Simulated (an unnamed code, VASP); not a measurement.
# GeS2 in VASP and in the unnamed code

run.py

```python
from ase.calculators.vasp import Vasp
from ase.dft.bandgap import bandgap
from ase.spacegroup import crystal

atoms = crystal(
    ['Ge', 'S'],
    basis=[[0.5, 0.5, 0.0], [0.5, 0.0, 0.12345634]],
    spacegroup=137,
    setting=1,
    cellpar=[3.48734955, 3.48734955, 11.38042621, 90.0, 90.0, 90.0],
    primitive_cell=True,
)
calc = Vasp(
    directory='calc',
    xc='pbe',
    pp='PBE',
    setups='recommended',
    prec='Accurate',
    encut=520,
    ediff=1e-07,
    ismear=0,
    sigma=0.05,
    lreal=False,
    lasph=True,
    nelm=100,
    algo='Normal',
    isif=2,
    lwave=False,
    lcharg=False,
    kpts=[8, 8, 3],
    gamma=True,
    nbands=35,
)
atoms.calc = calc

print('energy (eV):', atoms.get_potential_energy())
print('free energy (eV):', atoms.get_potential_energy(force_consistent=True))
print('forces (eV/A):')
print(atoms.get_forces())
print('stress (eV/A^3, Voigt):', atoms.get_stress())
print('Fermi level (eV):', calc.get_fermi_level())
gap, top, bottom = bandgap(calc)
print('band gap (eV):', gap, 'from (spin, k, band)', top, 'to', bottom)
```

The input input.yaml:

```yaml
crystal:
  lattice:
    - [3.48734955, 0.0, 0.0]
    - [0.0, 3.48734955, 0.0]
    - [0.0, 0.0, 11.38042621]
  atoms:
    - { symbol: Ge, position: [0.5, 0.5, 0.0] }
    - { symbol: Ge, position: [0.0, 0.0, 0.5] }
    - { symbol: S, position: [0.5, 0.0, 0.12345634] }
    - { symbol: S, position: [0.5, 0.0, 0.62345634] }
    - { symbol: S, position: [0.0, 0.5, 0.37654366] }
    - { symbol: S, position: [0.0, 0.5, 0.87654366] }
hamiltonian:
  xc: pbe
  pseudopotentials: { kind: paw }
kpoints:
  mp_grid: { grid: [8, 8, 3] }
scf:
  occupations: { method: gaussian, width: 0.05 }
output:
  forces: true
  stress: true
  eigenvalues: true
```

Measurements of this composition are mostly on another form, of space group No. 14.

Alike in both runs: task single point; functional PBE; k mesh 8 × 8 × 3; occupations gaussian, width 0.05 eV; no spin polarisation.

```csv
,VASP,unnamed code
version,VASP 6.6.1,unnamed code
potentials or method,"VASP PAW PBE potentials, release 64 (Ge_d, S)",unnamed-code PAW
plane-wave cutoff (eV),520,420
valence electrons in the cell,52,52
```

The unnamed code gave:

- gap on the k mesh at the Fermi level (eV): 1.13
- least direct gap on the mesh (eV): 1.38
- pressure (GPa): 2.5
- largest component of the traceless stress (GPa): 0.56
- rms of the force components (eV/Å): 0.148

Task: What did VASP give for the same quantities?

Result: gap on the k mesh at the Fermi level (eV): 1.17; least direct gap on the mesh (eV): 1.41; pressure (GPa): 2.2; largest component of the traceless stress (GPa): 0.52; rms of the force components (eV/Å): 0.128.

Atom by atom the forces differ by 0.020 eV/Å (rms over components).

Caveats: this functional lacks dispersion, which binds the layers, so the pressure and a relaxed spacing across them are unreliable; an odd mesh through Γ misses points on the zone boundary, where band edges often lie (VASP); odd divisions of the mesh miss points on the zone boundary, where band edges often lie, so the gap on the mesh can be too wide (unnamed code).

How long it took:

|  | VASP | unnamed code |
| --- | --- | --- |
| wall time | not given | 4.2 s |
| run on | 1 core | 2 threads |
| processor | Intel Xeon Platinum 8375C (Ice Lake) | Intel Xeon at 2.7 GHz |
| launch command | `python run.py` | `dft run input.yaml --threads 2 --pin off --max-ram 5632MiB --backend cpu --events-out ev --progress --plain --runs-dir out` |

Each run was timed once on a host shared with other jobs, which can slow it. A time includes anything else that the run computed. The unnamed code was a development build.
